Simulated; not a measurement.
**InRh: the effect of functional**

Crystal: InRh.

```
In Rh
1.0
     3.25868    0.00000    0.00000
     0.00000    3.25868    0.00000
     0.00000    0.00000    3.25868
In Rh
1 1
Direct
  0.50000 0.50000 0.50000
  0.00000 0.00000 0.00000
```

The cell isn't the ideal one: volume scaled by 1.06.

Alike in all runs:

```yaml
Program: an electronic-structure code
Task: single point
Potentials_or_basis: built-in PAW
k_mesh: 8 × 8 × 8
Occupations: fermi-dirac, width 0.05 eV
Spin: no spin polarisation
```

```csv
functional,cutoff,pressure (GPa)
LDA,420 eV (not typed: the program's choice for these potentials),-13.8
PBEsol,420 eV (not typed: the program's choice for these potentials),-9.6
r2SCAN,500 eV (not typed: the program's choice for these potentials),?
```

Q: What does the run with functional r2SCAN give?

A: Pressure -7.6 GPa.

Caveats: the PAW data sets come from PBE, with cores solved anew for the run's functional, which leaves a small shift of forces and pressure.

Runs at the PBE level aren't shown here.

Wall time of the runs with 2 atoms in the input: PBEsol single point, 4.4 s; LDA single point, 4.5 s; r2SCAN single point, 7.6 s. They ran on 2 threads of Intel Xeon at 2.5 GHz (Skylake/Cascade Lake). Each time covers all that its run computed. The hosts were shared, and the program was a development build.
